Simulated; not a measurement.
Runs of the program on TlBr. Symmetry: Pm-3m, No. 221, cubic system. The conventional cell has a = 3.980 Å, b = 3.980 Å, c = 3.980 Å, α = 90.00°, β = 90.00°, γ = 90.00°. Tl (site symmetry m-3m) has 8 Br at 3.45 Å as nearest neighbours. Around Br (site symmetry m-3m) lie 8 Tl at 3.45 Å.

```tsv
task	level	spin	cell	k mesh	cutoff (eV)	points for each segment of the path	pressure (GPa)
band structure	PBEsol	off	as given	7 × 7 × 7	420	14	-1.2
band structure	BLYP	off	as given	7 × 7 × 7	420	14	(a)
band structure	r2SCAN	SOC, no magnetisation	as given	5 × 5 × 5	500	14	0.1
band structure	r2SCAN	off	as given	7 × 7 × 7	500	14	0.3
relaxation of cell and atoms	revPBE	off	relaxed	7 × 7 × 7	420	-	0.0
```

Alike in all rows: potentials or basis built-in PAW; smearing fermi-dirac 0.05 eV.

Q: Fill in the values left out.

A: (a) 3.5.

Caveats: the PAW data sets come from PBE, with cores solved anew for the run's functional, which leaves a small shift of forces and pressure; the plane-wave basis is chosen anew once the cell has moved, so the energies of steps on either side of that aren't comparable (some runs).

Runs at the PBE level aren't shown here.

Cost: 5 timed runs behind this (inputs of 2 atoms) took 3.5 to 35 s of wall time each (median 7 s), on 2 threads of Intel Xeon at 2.5 GHz (Skylake/Cascade Lake). For example: BLYP band structure, 3.5 s; r2SCAN band structure with spin-orbit coupling, 35 s. This isn't a like-for-like benchmark. The hosts were shared with other jobs. The program was a development build.
